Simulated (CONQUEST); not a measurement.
SrGe2Pd2:

```xyz
10
Lattice="4.4020 0.0000 0.0000 0.0000 4.4020 0.0000 0.0000 0.0000 10.2815" Properties=species:S:1:pos:R:3 pbc="T T T"
Pd    0.0000    2.2010    2.5704
Pd    2.2010    0.0000    7.7111
Pd    0.0000    2.2010    7.7111
Pd    2.2010    0.0000    2.5704
Sr    0.0000    0.0000    0.0000
Sr    2.2010    2.2010    5.1408
Ge    0.0000    0.0000    3.8071
Ge    2.2010    2.2010    8.9479
Ge    0.0000    0.0000    6.4744
Ge    2.2010    2.2010    1.3336
```

The cell is a database's computed one.

- Program: CONQUEST 1.3
- Task: single point
- Functional: PBE
- Potentials or basis: PseudoDojo NC PBE, DZP, grid cutoff 120 Ha
- k mesh: 6 × 6 × 3
- Occupations: fermi-dirac, width 0.05 eV
- Spin: no spin polarisation

On this cell: pressure 4.0 GPa; largest force 0.272 eV/Å; band gap on the k mesh none (metal or under the smearing width).

The same run follows on a disturbed copy (atoms moved at random, drawn with an rms of 0.05 Å):

```
CELL_PARAMETERS angstrom
4.40197 0.00000 0.00000
0.00000 4.40197 0.00000
0.00000 0.00000 10.28150
ATOMIC_POSITIONS crystal
Pd 0.49794 0.99220 0.75350
Pd 0.99794 0.49220 0.25350
Pd 0.48741 0.99718 0.24588
Pd 0.98741 0.49718 0.74588
Sr 0.48833 0.49926 0.49889
Sr 0.98833 0.99926 0.99889
Ge 0.49941 0.50622 0.87336
Ge 0.99941 0.00622 0.37336
Ge 0.49028 0.50669 0.13157
Ge 0.99028 0.00669 0.63157
```

What changes?

The energy (extrapolated to zero smearing) moves by +9.4 meV/atom; pressure 4.2 GPa; largest force 0.603 eV/Å; band gap on the k mesh none (metal or under the smearing width).

Forces on the atoms (eV/Å):
```
Pd  -0.251  0.418 -0.137
Pd  -0.251  0.418 -0.137
Pd   0.295  0.315  0.348
Pd   0.295  0.315  0.348
Sr   0.112  0.085  0.073
Sr   0.112  0.085  0.073
Ge  -0.378 -0.454  0.121
Ge  -0.378 -0.454  0.121
Ge   0.221 -0.361 -0.406
Ge   0.221 -0.361 -0.406
```

Stress tensor (GPa, compression positive):
```
 3.99 -0.01 -0.76
-0.01  5.37 -0.15
-0.76 -0.15  3.11
```

Caveats: the box holds several primitive cells, so bands are folded and the points are those of the box's own zone; the basis of atomic orbitals isn't converged, which shifts pressures, moduli and gaps.

Of two timed runs behind this (PBE single point), the shorter needed 3.9 min of wall time and the longer 4.4 min, on one thread of AMD EPYC 9B14 (Zen 4). Launch command: `OMP_NUM_THREADS=1 Conquest`. The hosts were shared with other jobs, which can slow a run.
